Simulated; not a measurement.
**CdO2: the effect of functional**

Crystal: CdO2.

```
Cd O
1.0
     3.54441    0.00000    0.00000
    -1.77220    3.06955    0.00000
     0.00000    0.00000    4.22943
Cd O
1 2
Direct
  0.00000 0.00000 0.00000
  0.33333 0.66667 0.24422
  0.66667 0.33333 0.75578
```

The cell comes from a database or a generator and needn't be the stable form of this composition.

The cell isn't the ideal one: volume scaled by 1.06.

Alike in all runs:

```yaml
Program: an electronic-structure code
Task: single point
Potentials_or_basis: built-in PAW
k_mesh: 9 × 9 × 7
Occupations: fermi-dirac, width 0.05 eV
Spin: no spin polarisation
```

```csv
functional,cutoff,pressure (GPa),largest force (eV/Å)
LDA,420 eV (not typed: the program's choice for these potentials),-17.5,0.74
PBE,420 eV (not typed: the program's choice for these potentials),-8.9,0.36
PBEsol,420 eV (not typed: the program's choice for these potentials),-13.5,0.57
r2SCAN,500 eV (not typed: the program's choice for these potentials),?,?
```

Q: What does the run with functional r2SCAN give?

A: Pressure -12.9 GPa; largest force 0.51 eV/Å.

Caveats: the PAW data sets come from PBE, with cores solved anew for the run's functional, which leaves a small shift of forces and pressure (some runs).

Wall times with 3 atoms in the input: PBE single point, 2.2 s; LDA single point, 2.6 s; PBEsol single point, 3.6 s; r2SCAN single point, 7.7 s. They ran on one thread of Intel Xeon at 2.3 GHz. Each time covers all that its run computed. The hosts were shared, and the program was a development build.
